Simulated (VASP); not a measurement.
TaW, 6 atoms in the cell. The cell holds a slab with vacuum, 6 atoms: a = 2.816 Å, b = 2.816 Å, c = 26.303 Å, α = 90.00°, β = 90.00°, γ = 110.04°.  The cell isn't the ideal one: the (0 0 1) slab of TaW, cut from the database cell, not relaxed.

| Quantity | Value |
| --- | --- |
| Program | VASP 6.6.1 |
| Task | work function |
| Functional | PBE |
| Potentials or basis | VASP PAW PBE potentials, release 64 (W_sv, Ta_pv) |
| Cutoff | 520 eV |
| k mesh | 10 × 10 × 1 |
| Occupations | gaussian, width 0.05 eV |
| Spin | no spin polarisation |
| Dipole correction | yes |
| Further INCAR settings | ALGO = Normal; EDIFF = 1e-06 |

Potentials or basis: VASP PAW PBE potentials, release 64 (W_sv, Ta_pv).

Run with:

```console
$ cat potpaw_PBE.64/W_sv/POTCAR potpaw_PBE.64/Ta_pv/POTCAR > POTCAR
$ mpirun -np 1 vasp_std > vasp.out
```

Hardware: 1 thread of Intel(R) Xeon(R) 6975P-C (Granite Rapids), on a shared host.

Q: Estimate the wall time of this run.

A: It took 6 min on 1 thread of Intel(R) Xeon(R) 6975P-C (Granite Rapids) (shared host), peak memory 0.44 GiB. Counts: scf iterations 35, k points 31.
